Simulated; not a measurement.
## Li5SnP3: Electrostatic potentials at the P nuclei

Cell: a computed structure from the Materials Project (it need not be an observed phase), atoms as given.

Space group C2/c (No. 15); a = 13.3753, b = 6.0072, c = 8.4987 Å, β = 108.54°.

```csv
site,Wyckoff,site symmetry,x,y,z
Li1,8f,1,0.3297,0.7532,0.9096
Li2,8f,1,0.3339,0.2452,0.9240
Li5,4e,2,0.5000,0.2531,0.2500
Sn,4e,2,0.5000,0.7663,0.2500
P13,4a,-1,0.0000,0.0000,0.0000
P15,8f,1,0.3347,0.9901,0.1703
```

One atom of each set is listed; the run and its k-mesh use a cell of 18 atoms with edges of 7.33, 7.33, 8.50 Å.

All values are calculated (DFT, PBE, plane waves and PAW, scalar-relativistic, 420 eV cutoff, Γ-centred 6×6×4 k-points, Fermi–Dirac smearing 0.05 eV), not measured.

The potential at a nucleus is that of all electrons and the other nuclei. A higher potential binds the core electrons more strongly, so differences between sites of one element are the initial-state part of core-level shifts.

Problem. Rank the P sites by the potential at the nucleus, lowest first, and give each against the lowest.
A. P13: 6 Li at 2.59–2.64 Å, 2 Sn at 2.66 Å
B. P15: 1 Sn at 2.49 Å, 7 Li at 2.55–2.67 Å

Solution. B (0.00 V), A (0.24 V).

Time and hardware: a run of the calculation behind this (18 atoms in its input) took 46 s of wall time on one thread of Intel Xeon 6975P-C (Granite Rapids). Launch command: `dft run input.yaml --threads 1 --pin off --max-ram 2560MiB --backend cpu --events-out ev --progress --plain --runs-dir out`. The host was shared, and the program was a development build.
